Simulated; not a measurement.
# Sn (Fd-3m): scan of the energy under strain from a Python script

What does a strain cost in Sn (Fd-3m)? A script is to give a scan of the energy under strain; the system is Sn (Fd-3m).

Program: an electronic-structure code, driven from Python. Level of theory: DFT PBE, plane waves, PAW. These are calculated values, not measurements.

## (1) Starting point

Symmetry: Fd-3m, No. 227, cubic system. The conventional cell has a = 6.467 Å, b = 6.467 Å, c = 6.467 Å, α = 90.00°, β = 90.00°, γ = 90.00°. Around Sn (site symmetry -43m) lie 4 Sn at 2.80 Å.

The script holds or builds the structure itself.

## (2) The code

The input, sn_strain.py:

```python
"""Energy of Sn under shear strain, ions carried with the cell."""

import logging
import sys

import dft as az
import numpy as np

logging.basicConfig(stream=sys.stdout, format="[%(levelname)s] %(message)s")
logger = logging.getLogger("calc")
logger.setLevel(logging.INFO)

VECTORS = np.array([
    [0.0, 3.2333428, 3.2333428],
    [3.2333428, 0.0, 3.2333428],
    [3.2333428, 3.2333428, 0.0],
])
SITES = [
    ("Sn", (0.0, 0.0, 0.0)),
    ("Sn", (0.25, 0.25, 0.25)),
]


def make_crystal(cell):
    crystal = az.Crystal(lattice=az.Lattice.of(cell))
    for symbol, position in SITES:
        crystal = crystal.atom(symbol, position)
    return crystal


def main() -> None:
    # clamped ions: the fractional positions stay as typed
    values = np.linspace(-0.05, 0.05, 5)
    energies = []
    for d in values:
        strain = np.array([[0, d / 2, 0], [d / 2, 0, 0], [0, 0, 0]])
        cell = VECTORS @ (np.eye(3) + strain)
        job = (
            make_crystal(cell).calculation()
            .functional("pbe")
            .pseudopotentials("paw")
            .basis(18 * az.Ha)
            .occupations("fermi_dirac", width=100 * az.meV)
            .kpoints(9, 9, 9)
            .stress()
        )
        data = job.run(threads=1).report
        energies.append(data["free_energy_ev"] / len(SITES))
        s = data["stress_gpa"]
        logger.info(f"d = {d:+.4f}  stress xx yy zz xy (GPa, compression positive): {s[0][0]:8.3f} {s[1][1]:8.3f} {s[2][2]:8.3f} {s[0][1]:8.3f}")
    energies = np.array(energies)

    for value, e in zip(values, energies):
        logger.info(f"strain {value:7.3f}   E - Emin = {1000 * (e - energies.min()):9.3f} meV/atom")
    curvature = 2 * np.polyfit(values, energies, 3)[1]
    volume = abs(np.linalg.det(VECTORS)) / len(SITES)
    logger.info(f"d2E/dd2 over the volume: {curvature / volume * 160.21766:.1f} GPa")


if __name__ == "__main__":
    main()
```

## (3) What the engine is handed

The engine receives this input (first run):

```yaml
crystal:
  lattice:
    - [-0.08083357000000001, 3.2333428, 3.2333428]
    - [3.2333428, -0.08083357000000001, 3.2333428]
    - [3.15250923, 3.15250923, 0.0]
  atoms:
    - { symbol: Sn, position: [0.0, 0.0, 0.0] }
    - { symbol: Sn, position: [0.25, 0.25, 0.25] }
basis:
  ecutwfc: 489.804952427784
kpoints:
  mp_grid:
    grid: [9, 9, 9]
hamiltonian:
  xc: pbe
  pseudopotentials:
    kind: paw
scf:
  occupations:
    method: fermi_dirac
    width: 0.1
output:
  stress: true
```

## (4) The run

Started as:

```console
$ python sn_strain.py
```

**Question.** How much energy does this shear strain cost, and what curvature follows?

As calculated:

| quantity | value |
| --- | --- |
| curvature under the strain | 57.4 GPa |
| runs compared | 5 |
| range of energy | 15.14 meV/atom |
| lowest point, strain | 0.000 |

What this shows: Against the unstrained cell the energy per atom changes by +15.14 meV at one end of the scan and +15.14 meV at the other, and its second derivative over the volume is 57.4 GPa. Reading the output:
- The curvature belongs to this strain pattern and to the cell's stress; it equals a single elastic constant only for simple patterns.
- In a metal a curvature from energy changes of a few meV or less hangs on mesh and smearing, in size and even in sign.
- The ions keep their fractional positions (clamped ions).

**Sources of the measured values.**

Gray tin (α-Sn): measured properties of the diamond-structure phase

In gray tin each atom is bound covalently to four tetrahedral neighbours in the diamond structure (Fd-3m), and reference works give a cubic lattice constant of 6.4892 Å at room temperature [4] and a density of 5.75 g/cm³ [7]. This open structure is the stable one only below the transition to metallic white tin at 286.2 K, so gray tin at room temperature is metastable.

The two phases lie close in energy. Forming gray tin from white tin at the transition has a compiled enthalpy of −2.25 kJ/mol [2]. That figure includes the thermal and zero-point energies of both phases, whose difference is not negligible beside so small a quantity, and it should not be equated with a static energy difference.

The lattice vibrations were measured on a bulk crystal at 90 K by inelastic neutron scattering, and the frequencies are quoted here from a compilation. The optical mode at Γ lies at 6.00 ± 0.06 THz [1]. At X the modes are TA 1.25 ± 0.06, LA/LO 4.67 ± 0.06 and TO 5.51 ± 0.08 THz; at L they are TA 1.00 ± 0.04, LA 4.15 ± 0.04, LO 4.89 ± 0.08 and TO 5.74 ± 0.12 THz [1]. The compiled molar heat capacity at constant pressure is 19.09 J/(mol K) at 100 K [1] and 25.656 J/(mol K) at the transition [2]. A compiled standard entropy of 44.8 J/(mol K) [8] is slightly above the usual value, near 44.

The bonding leaves no gap between filled and empty states: the compiled band gap at 300 K is 0.0 eV [6], as expected of a zero-gap semimetal. The light electron at Γ8 has a density-of-states mass of 0.0236 ± 0.0002 m₀ at 1.3 K [10]. Interband magnetoreflection gives hole masses of 0.195 m₀ at Γ8 and 0.058 m₀ at Γ7 [10]. Infrared reflectance at room temperature gives a high-frequency dielectric constant of 24 [9].

At higher energies, reflectance shows a valence-band splitting of 0.47 eV in the E1 peak [14]. The same compilation places the X4 to X1 transition at 3.5 eV at room temperature [14], but this is an old assignment of the E2 peak, and the number is safer as a peak position than as a level separation at X.

One value comes from a strained film. For 20 nm of α-Sn grown by molecular-beam epitaxy on InSb(100), under about 0.22 % in-plane compression, conversion electron Mössbauer spectroscopy at room temperature gives a ¹¹⁹Sn isomer shift of 2.13 ± 0.01 mm/s relative to SnO₂ [5]. The α-Sn peak dominates the spectra, with a small SnO₂ peak beside it [5].

Some values filed under gray tin belong to white tin and are no test of the diamond structure. Among them are the superconducting critical temperature of 3.722 ± 0.001 K [13], the resistivity of 11.4 × 10⁻⁶ Ω cm at 20 °C [11] and the sublimation enthalpy of 301.2 ± 1.7 kJ/mol at 298.15 K [3]. A linear expansion coefficient of 21.2 × 10⁻⁶ /K at room temperature [12] probably belongs there too, since gray tin expands far less.

Sources

[1] a printed reference work, on heat capacities and phonon frequencies of group IV semiconductors
[2] a printed reference work, on thermodynamic properties of polymorphic elements and minerals
[3] a printed reference work, on standard thermochemical values of elements and compounds
[4] a printed reference work, on crystal structure and properties of common semiconductors
[5] "Structural and electronic properties of the pure and stable elemental 3D topological Dirac semimetal $\alpha$-Sn" (2019, arXiv:1912.01470)
[6] a printed reference work, on band gaps and properties of common semiconductors
[7] a printed reference work, on properties of elemental and III-V semiconductors
[8] a printed reference work, on standard thermodynamic properties of inorganic and organic substances
[9] a printed reference work, on dielectric, optical and structural data of semiconductors
[10] a printed reference work, on effective masses and transport in group IV semiconductors
[11] a printed reference work, on electrical resistivities of metals, alloys and insulators
[12] a printed reference work, on dielectric and thermal expansion data for electronic materials
[13] a printed reference work, on critical temperatures and properties of superconducting elements
[14] a printed reference work, on interband reflectance and modulation spectroscopy of semiconductors

Timing: 6 timed runs behind this (inputs of 2 atoms) needed 3 to 44 s of wall time each (median 10 s), on one thread of Arm Neoverse V2. The hosts were shared with other jobs. The program was a development build.
